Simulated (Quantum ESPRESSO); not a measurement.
# Mg2Ge (Fm-3m) in Quantum ESPRESSO: notebook, part 2 of 2

Quantum ESPRESSO 7.5. Earlier steps stand in the parts before.

**3. Dielectric tensor, PBE**

pw.in reads:

```
&CONTROL
  calculation = 'scf'
  prefix = 'pwscf'
  outdir = './tmp'
  pseudo_dir = './pseudo'
  tprnfor = .true.
  tstress = .true.
  disk_io = 'low'
/
&SYSTEM
  ibrav = 0
  nat = 3
  ntyp = 2
  ecutwfc = 84
  nbnd = 25
  occupations = 'smearing'
  smearing = 'fd'
  degauss = 0.00367493
/
&ELECTRONS
  conv_thr = 6d-10
  electron_maxstep = 120
  mixing_beta = 0.5
/
ATOMIC_SPECIES
Ge    72.6300 Ge.upf
Mg    24.3050 Mg.upf
CELL_PARAMETERS angstrom
   0.0000000000    3.1890000000    3.1890000000
   3.1890000000    0.0000000000    3.1890000000
   3.1890000000    3.1890000000    0.0000000000
ATOMIC_POSITIONS crystal
Ge     0.0000000000    0.0000000000    0.0000000000
Mg     0.7500000000    0.7500000000    0.7500000000
Mg     0.2500000000    0.2500000000    0.2500000000
K_POINTS automatic
8 8 8 1 1 1
```

scf2.in reads:

```
&CONTROL
  calculation = 'scf'
  prefix = 'pwscf'
  outdir = './tmp'
  pseudo_dir = './pseudo'
  tprnfor = .true.
  tstress = .true.
  disk_io = 'low'
/
&SYSTEM
  ibrav = 0
  nat = 3
  ntyp = 2
  ecutwfc = 84
  nbnd = 25
  occupations = 'fixed'
/
&ELECTRONS
  conv_thr = 1d-13
  electron_maxstep = 120
  mixing_beta = 0.5
  startingpot = 'file'
  startingwfc = 'file'
/
ATOMIC_SPECIES
Ge    72.6300 Ge.upf
Mg    24.3050 Mg.upf
CELL_PARAMETERS angstrom
   0.0000000000    3.1890000000    3.1890000000
   3.1890000000    0.0000000000    3.1890000000
   3.1890000000    3.1890000000    0.0000000000
ATOMIC_POSITIONS crystal
Ge     0.0000000000    0.0000000000    0.0000000000
Mg     0.7500000000    0.7500000000    0.7500000000
Mg     0.2500000000    0.2500000000    0.2500000000
K_POINTS automatic
8 8 8 1 1 1
```

ph.in reads:

```
dielectric of Mg2Ge
&INPUTPH
  prefix = 'pwscf'
  outdir = './tmp'
  tr2_ph = 1d-16
  fildyn = 'dyn'
  niter_ph = 60
  alpha_mix(1) = 0.7
  epsil = .true.
  trans = .false.
  zeu = .true.
/
0.0000000000 0.0000000000 0.0000000000
```

Potentials or basis: PseudoDojo 0.4.1 SR PBE standard.

Run with:

```console
> OMP_NUM_THREADS=1 pw.x -in pw.in > pw.out
> OMP_NUM_THREADS=1 pw.x -in scf2.in > scf2.out
> OMP_NUM_THREADS=1 ph.x -in ph.in > ph.out
```

pw.out:

```text
This program is part of the open-source Quantum ESPRESSO suite
     for quantum simulation of materials; please cite
[... 9 lines left out ...]
     --------------------
     sticks:   dense  smooth     PW     G-vecs:    dense   smooth      PW
     Sum        1675    1675    499                45671    45671    7239

     Using Slab Decomposition

     bravais-lattice index     =            0
     lattice parameter (alat)  =       8.5225  a.u.
     unit-cell volume          =     437.7137 (a.u.)^3
     number of atoms/cell      =            3
     number of atomic types    =            2
     number of electrons       =        34.00
     number of Kohn-Sham states=           25
     kinetic-energy cutoff     =      84.0000  Ry
     charge density cutoff     =     336.0000  Ry
     scf convergence threshold =      6.0E-10
     mixing beta               =       0.5000
     number of iterations used =            8  plain     mixing
     Exchange-correlation= PBE
                           (   1   4   3   4   0   0   0)

     celldm(1)=   8.522527  celldm(2)=   0.000000  celldm(3)=   0.000000
     celldm(4)=   0.000000  celldm(5)=   0.000000  celldm(6)=   0.000000

     crystal axes: (cart. coord. in units of alat)
               a(1) = (   0.000000   0.707107   0.707107 )
               a(2) = (   0.707107   0.000000   0.707107 )
               a(3) = (   0.707107   0.707107   0.000000 )

     reciprocal axes: (cart. coord. in units 2 pi/alat)
               b(1) = ( -0.707107  0.707107  0.707107 )
               b(2) = (  0.707107 -0.707107  0.707107 )
               b(3) = (  0.707107  0.707107 -0.707107 )

     PseudoPot. # 1 for Ge read from file:
     Ge.upf
     Pseudo is Norm-conserving + core correction, Zval = 14.0
     Generated using ONCVPSP code by D. R. Hamann
     Using radial grid of 1560 points,  6 beta functions with:
                l(1) =   0
                l(2) =   0
                l(3) =   1
                l(4) =   1
                l(5) =   2
                l(6) =   2

     PseudoPot. # 2 for Mg read from file:
     Mg.upf
     Pseudo is Norm-conserving, Zval = 10.0
     Generated using ONCVPSP code by D. R. Hamann
     Using radial grid of 1510 points,  4 beta functions with:
                l(1) =   0
                l(2) =   0
                l(3) =   1
                l(4) =   1

     atomic species   valence    mass     pseudopotential
     Ge               14.00    72.63000     Ge( 1.00)
     Mg               10.00    24.30500     Mg( 1.00)

     48 Sym. Ops., with inversion, found

   Cartesian axes

     site n.     atom                  positions (alat units)
         1        Ge     tau(   1) = (   0.0000000   0.0000000   0.0000000  )
         2        Mg     tau(   2) = (   1.0606602   1.0606602   1.0606602  )
         3        Mg     tau(   3) = (   0.3535534   0.3535534   0.3535534  )

     number of k points=    60  Fermi-Dirac smearing, width (Ry)=  0.0037
                       cart. coord. in units 2pi/alat
        k(    1) = (   0.0441942   0.0441942   0.0441942), wk =   0.0078125
        k(    2) = (   0.1325825   0.1325825  -0.0441942), wk =   0.0234375
        k(    3) = (   0.2209709   0.2209709  -0.1325825), wk =   0.0234375
        k(    4) = (   0.3093592   0.3093592  -0.2209709), wk =   0.0234375
        k(    5) = (  -0.3093592  -0.3093592   0.3977476), wk =   0.0234375
        k(    6) = (  -0.2209709  -0.2209709   0.3093592), wk =   0.0234375
[... 52 lines left out ...]
        k(   59) = (   0.3093592   0.3093592   0.3093592), wk =   0.0078125
        k(   60) = (  -0.3093592  -0.3093592   0.9280777), wk =   0.0234375

     Dense  grid:    45671 G-vectors     FFT dimensions: (  50,  50,  50)

     Initial potential from superposition of free atoms

     starting charge      33.9976, renormalised to      34.0000
     Starting wfcs are   19 randomized atomic wfcs +    6 random wfcs

     Self-consistent Calculation

     iteration #  1     ecut=    84.00 Ry     beta= 0.50
     Davidson diagonalization with overlap
     ethr =  1.00E-02,  avg # of iterations =  5.3

     Threshold (ethr) on eigenvalues was too large:
     Diagonalizing with lowered threshold

     Davidson diagonalization with overlap
     ethr =  3.41E-04,  avg # of iterations =  2.5

     total energy              =    -416.26999885 Ry
     estimated scf accuracy    <       0.11477555 Ry

     iteration #  2     ecut=    84.00 Ry     beta= 0.50
     Davidson diagonalization with overlap
     ethr =  3.38E-04,  avg # of iterations =  2.2
[... 43 lines left out ...]
     total energy              =    -416.28725157 Ry
     estimated scf accuracy    <          8.0E-10 Ry

     iteration #  9     ecut=    84.00 Ry     beta= 0.50
     Davidson diagonalization with overlap
     ethr =  2.34E-12,  avg # of iterations =  2.0

     End of self-consistent calculation

          k = 0.0442 0.0442 0.0442 (  5718 PWs)   bands (ev):

   -68.8896 -68.8868 -35.6675 -35.6675 -35.6675 -35.6540 -35.6540 -35.6540
   -16.4838 -16.4837 -16.4837 -16.4638 -16.4638  -2.4939   6.7299   7.1955
     7.1955   8.6397  10.1326  10.1385  10.1385  13.0244  13.0244  13.6037
    14.2249

          k = 0.1326 0.1326-0.0442 (  5732 PWs)   bands (ev):

   -68.8895 -68.8869 -35.6678 -35.6664 -35.6664 -35.6552 -35.6551 -35.6538
   -16.4838 -16.4836 -16.4834 -16.4639 -16.4637  -2.3221   5.5457   6.6557
     7.1543   9.1236  10.3011  10.3090  10.9846  12.0273  12.7400  14.0032
    14.7652
[... 400 lines left out ...]
          k =-0.3094-0.3094 0.9281 (  5677 PWs)   bands (ev):

   -68.8882 -68.8881 -35.6660 -35.6630 -35.6627 -35.6591 -35.6589 -35.6559
   -16.4837 -16.4828 -16.4826 -16.4637 -16.4636  -1.2149   2.5274   5.4908
     6.3133   8.8978   9.9268  10.4808  12.9013  14.2574  14.3365  14.8452
    17.3466

     the Fermi energy is     7.3581 ev

!    total energy              =    -416.28725157 Ry
     estimated scf accuracy    <          1.2E-11 Ry
     smearing contrib. (-TS)   =      -0.00003396 Ry
     internal energy E=F+TS    =    -416.28721760 Ry

     The total energy is F=E-TS. E is the sum of the following terms:
     one-electron contribution =    -278.25465715 Ry
     hartree contribution      =     143.36644881 Ry
     xc contribution           =     -75.41681298 Ry
     ewald contribution        =    -205.98219628 Ry

     convergence has been achieved in   9 iterations

     Forces acting on atoms (cartesian axes, Ry/au):

     atom    1 type  1   force =     0.00000000    0.00000000   -0.00000000
     atom    2 type  2   force =     0.00000000    0.00000000   -0.00000000
     atom    3 type  2   force =     0.00000000    0.00000000    0.00000000

     Total force =     0.000000     Total SCF correction =     0.000000

     Computing stress (Cartesian axis) and pressure

          total   stress  (Ry/bohr**3)                   (kbar)     P=       11.60
   0.00007883  -0.00000000  -0.00000000           11.60       -0.00       -0.00
  -0.00000000   0.00007883  -0.00000000           -0.00       11.60       -0.00
  -0.00000000  -0.00000000   0.00007883           -0.00       -0.00       11.60

=------------------------------------------------------------------------------=
   JOB DONE.
=------------------------------------------------------------------------------=
```

ph.out:

```text
This program is part of the open-source Quantum ESPRESSO suite
     for quantum simulation of materials; please cite
         "P. Giannozzi et al., J. Phys.:Condens. Matter 21 395502 (2009);
         "P. Giannozzi et al., J. Phys.:Condens. Matter 29 465901 (2017);
         "P. Giannozzi et al., J. Chem. Phys. 152 154105 (2020);
     in publications or presentations arising from this work. More details at

     IMPORTANT: XC functional enforced from input :
[... 225 lines left out ...]
      E*z (       -0.00000       -0.00000        1.81316 )

     INITIALIZATION:

     DIELECTRIC CONSTANT AND EFFECTIVE CHARGES:

      Additional routines

=------------------------------------------------------------------------------=
   JOB DONE.
=------------------------------------------------------------------------------=
```

Wall time 18 min (1 thread of AMD EPYC 7R43 (Zen 3), shared host); peak memory 0.2 GiB.

What came out:

| Item | Value |
| --- | --- |
| Free energy | -5663.8765 eV |
| Pressure | 1.2 GPa |
| Electronic dielectric tensor (diagonal) | 16.56 |
| Born charges (mean of the diagonal) | Ge -3.63; Mg +1.81 e |

Levels at points of the mesh, in eV from the valence-band top:
```
           k point  band 13  band 14  band 15  band 16  band 17  band 18  band 19  band 20  band 21  band 22
(0.06, 0.06, 0.06)   -23.66    -9.69    -0.47     0.00     0.00     1.44     2.94     2.94     2.94     5.83
```

Electronic dielectric tensor:
```
16.56  0.00  0.00
 0.00 16.56  0.00
 0.00  0.00 16.56
```

Born effective charge tensors (e):
atom 1, Ge
```
-3.63  0.00  0.00
 0.00 -3.63  0.00
 0.00  0.00 -3.63
```
atom 2, Mg
```
1.81 0.00 0.00
0.00 1.81 0.00
0.00 0.00 1.81
```
atom 3, Mg
```
1.81 0.00 0.00
0.00 1.81 0.00
0.00 0.00 1.81
```

Caveat: the mesh is thin for the dielectric tensor, Born charges and intensities, which usually come out too large; the shifted mesh misses Γ, where the gap is smaller or closed, so treating the crystal as an insulator may be wrong and the dielectric response too small; the gap on the mesh is small and may close between mesh points, in which case fixed occupations spoil the response.
